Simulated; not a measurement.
Relaxed (021) slab cut from InSb (space group Cmc2_1 (No. 36)); the slab's formula is InSb, its outer planes In (top) and Sb (bottom):

```xyz
16
Lattice="4.6797 0.0000 0.0000 -2.3399 8.7021 0.0000 0.0000 0.0000 27.6997" Properties=species:S:1:pos:R:3 pbc="T T T"
Sb    2.3437    8.1917    7.2874
Sb    2.3449    3.5611    8.5174
In    0.0054    1.9221    8.7293
In    2.3410    6.3150    9.4153
Sb    0.0010    6.5269   11.0975
Sb   -0.0025    1.9012   11.6718
In    2.3378    0.3880   12.3776
In    0.0000    4.4369   13.0308
Sb    2.3398    4.6221   14.7039
Sb   -0.0017    8.6793   15.2322
In    2.3381    7.1987   15.9930
In    2.3395    2.4958   16.6263
Sb   -0.0003    2.5778   18.3340
Sb    2.3380    6.9774   18.9078
In   -0.0019    5.3435   18.8407
In   -0.0040    0.7642   20.8277
```

Level of theory: DFT PBE, scalar-relativistic, plane waves, PAW. Cutoff 420 eV; k points 8×4×1 on the computed 16-atom cell (Γ-centred); Gaussian smearing, width 0.10 eV; no spin polarisation. The cell repeats along c with a dipole correction in the vacuum.

The potential is the smooth part; its values at the atoms depend on the PAW datasets.

**Question.** How does the plane-averaged electrostatic potential energy of an electron run along c, counted from the Fermi level?

**Answer.** (z (Å), V (eV)): (2.31, 4.91), (2.60, 4.91), (2.89, 4.91), (3.17, 4.91), (3.46, 4.91), (3.75, 4.91), (4.04, 4.91), (4.33, 4.90), (4.62, 4.89), (4.91, 4.88), (5.19, 4.84), (5.48, 4.76), (5.77, 4.59), (6.06, 4.24), (6.35, 3.47), (6.64, 2.35), (6.92, 1.41), (7.21, 0.68), (7.50, -0.12), (7.79, -1.25), (8.08, -2.44), (8.37, -3.35), (8.66, -4.32), (8.94, -4.83), (9.23, -4.01), (9.52, -2.10), (9.81, -0.40), (10.10, 0.62), (10.39, 0.72), (10.68, -0.12), (10.96, -1.40), (11.25, -2.45), (11.54, -3.26), (11.83, -3.86), (12.12, -4.00), (12.41, -4.08), (12.70, -3.61), (12.98, -2.55), (13.27, -1.12), (13.56, 0.03), (13.85, 0.53), (14.14, 0.06), (14.43, -1.14), (14.72, -2.30), (15.00, -3.10), (15.29, -3.78), (15.58, -4.06), (15.87, -4.14), (16.16, -4.00), (16.45, -3.30), (16.74, -2.06), (17.02, -0.73), (17.31, 0.10), (17.60, -0.05), (17.89, -1.35), (18.18, -3.50), (18.47, -5.22), (18.76, -5.68), (19.04, -4.85), (19.33, -2.98), (19.62, -0.88), (19.91, 0.47), (20.20, 0.32), (20.49, -0.26), (20.77, -0.50), (21.06, -0.20), (21.35, 0.69), (21.64, 1.91), (21.93, 2.78), (22.22, 3.19), (22.51, 3.40), (22.79, 3.50), (23.08, 3.56), (23.37, 3.58), (23.66, 3.60), (23.95, 3.60), (24.24, 3.61), (24.53, 3.61), (24.81, 3.61), (25.10, 3.61), (25.39, 3.61), (25.68, 3.61)

The vacuum level lies 3.61 eV (top face) and 4.91 eV (bottom face) above the Fermi level.

Spin-orbit coupling is left out, which matters for the bands of heavy elements.

The reference crystal is a form of InSb, which isn't its usual structure.

Cost: 1 run of about 120 core-minutes, on Intel Xeon Processor @ 2.50GHz (Skylake/Cascade Lake) (shared hosts).